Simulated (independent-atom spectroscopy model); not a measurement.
CdBiClO₂: calculated X-ray and electron spectroscopy data

Density 6.925 g/cm³ (from a cell in the Crystallography Open Database); formula mass 389 g/mol; mass fractions Cd 28.9 %, Bi 53.7 %, Cl 9.1 %, O 8.2 %.

**Photon attenuation.** Calculated by the mixture rule from the Elam, Ravel and Sieber tables (narrow beam).

```
hν (keV)  μ/ρ (cm²/g)  half-value layer (mm)  photo (%)  coherent (%)  incoherent (%)
       5        669.0                0.00150       99.1           0.9             0.0
    8.27        187.0                0.00535       97.7           2.2             0.0
      10        114.8                0.00872       96.8           3.1             0.1
      20        54.44                 0.0184       96.8           3.0             0.2
      30        28.08                 0.0356       96.2           3.4             0.4
      50        7.407                  0.135       92.3           6.2             1.5
   140.5        1.530                  0.654       87.8           5.3             6.9
     200       0.6650                   1.51       78.9           6.4            14.7
     205       0.6291                   1.59       78.0           6.5            15.4
     330       0.2424                   4.13       58.2           7.0            34.7
```

**Photoelectron survey.** Simulated without chemical shifts from Dirac-Slater cross sections, dipole angular factors and TPP-2M paths; analyser transmission is flat. The TPP-2M gap parameter is set to 0, which shortens the paths if the solid is an insulator. At this photon energy non-dipole terms are ignored and TPP-2M is extrapolated. Listed are full shells bound by more than 14 eV, with kinetic energy above 150 eV and area above 1 % of the strongest (a doublet is listed only if both partners pass the cuts on binding and kinetic energy, and then whole if its stronger partner passes 1 %); Auger lines and the 2s levels of N, O and F are left out, and shallow levels are bands in real solids.

Conditions: photon energy 2984.3 eV, 45° between source and analyser.

Peaks as binding energy (eV) (assignment, relative intensity): 23.8 (Bi 5d5/2, 7.7), 26.9 (Bi 5d3/2, 5.7), 63.9 (Cd 4p, 9.2), 92.6 (Bi 5p3/2, 7.3), 109.8 (Cd 4s, 3.1), 119.0 (Bi 5p1/2, 3.4), 157.0 (Bi 4f7/2, 26.3), 159.3 (Bi 5s, 3.0), 162.3 (Bi 4f5/2, 20.9), 200.0 (Cl 2p3/2, 2.9), 202.0 (Cl 2p1/2, 1.5), 270.0 (Cl 2s, 5.4), 405.2 (Cd 3d5/2, 22.7), 411.9 (Cd 3d3/2, 15.8), 440.1 (Bi 4d5/2, 54.4), 464.0 (Bi 4d3/2, 38.7), 532.0 (O 1s, 11.4), 618.4 (Cd 3p3/2, 30.4), 652.6 (Cd 3p1/2, 16.0), 678.8 (Bi 4p3/2, 31.3), 772.0 (Cd 3s, 12.5), 805.2 (Bi 4p1/2, 12.9), 939.0 (Bi 4s, 9.5), 2580.0 (Bi 3d5/2, 100.0), 2688.0 (Bi 3d3/2, 60.1), 2822.0 (Cl 1s, 13.0).

**X-ray optical constants.** Calculated from Henke scattering factors for independent atoms, n = 1 − δ + iβ; rough below about 100 eV and near edges. The attenuation length counts photoabsorption alone, and no critical angle is given where β exceeds 0.3 δ.

```
hν (eV)          δ          β  attenuation length (μm)  critical angle (°)
   94.5  5.248e-02  3.670e-02                   0.0284                   –
    277  4.774e-03  2.919e-03                    0.122                   –
  524.9  1.779e-03  1.770e-03                    0.106                   –
    823  1.214e-03  7.037e-04                    0.170                   –
   1600  3.857e-04  9.239e-05                    0.667                1.59
 2984.3  1.089e-04  3.326e-05                    0.994                   –
   4070  6.545e-05  1.895e-05                     1.28               0.656
 4510.8  5.595e-05  1.330e-05                     1.64               0.606
 9251.7  1.385e-05  1.018e-06                     10.5               0.302
```

The total electron density is 1.76 per Å³.

**Electron-excited X-ray lines.** Line intensities are computed for a thin foil, without absorption or detector efficiency. Only a fixed set of main lines is modelled (Kα, Kβ; from Sc Lℓ, Lη, Lα, Lβ1-4,6,15, Lγ1-3; from Gd Mα and Mβ, which are rough), and Siegbahn partners within 80 eV are merged at their weighted mean. Lines under 0.5 % are left out.

Conditions: 200 keV beam, spectrum up to 40 keV.

```tsv
energy (keV)	assignment	relative intensity
0.525	O Kα1,2	62.2
2.422	Bi Mα1,2	100.0
2.525	Bi Mβ	51.0
2.622	Cl Kα1,2	58.1
2.767	Cd Lℓ	2.3
2.816	Cl Kβ1,3	4.7
2.957	Cd Lη	0.70
3.133	Cd Lα1,2	62.0
3.317	Cd Lβ1	24.0
3.389	Cd Lβ3,4	6.1
3.528	Cd Lβ2,15	6.3
3.718	Cd Lγ1	2.5
3.951	Cd Lγ2,3	1.1
9.419	Bi Lℓ	3.2
10.731	Bi Lα2	6.1
10.839	Bi Lα1	53.7
11.712	Bi Lη	0.56
12.480	Bi Lβ6	0.79
12.691	Bi Lβ4	2.7
12.976	Bi Lβ2,15	11.6
13.024	Bi Lβ1	20.5
13.211	Bi Lβ3	2.9
15.248	Bi Lγ1	4.2
15.582	Bi Lγ2	0.69
15.709	Bi Lγ3	0.81
22.984	Cd Kα2	6.9
23.174	Cd Kα1	12.9
26.083	Cd Kβ1,3	3.6
26.644	Cd Kβ2	0.63
```
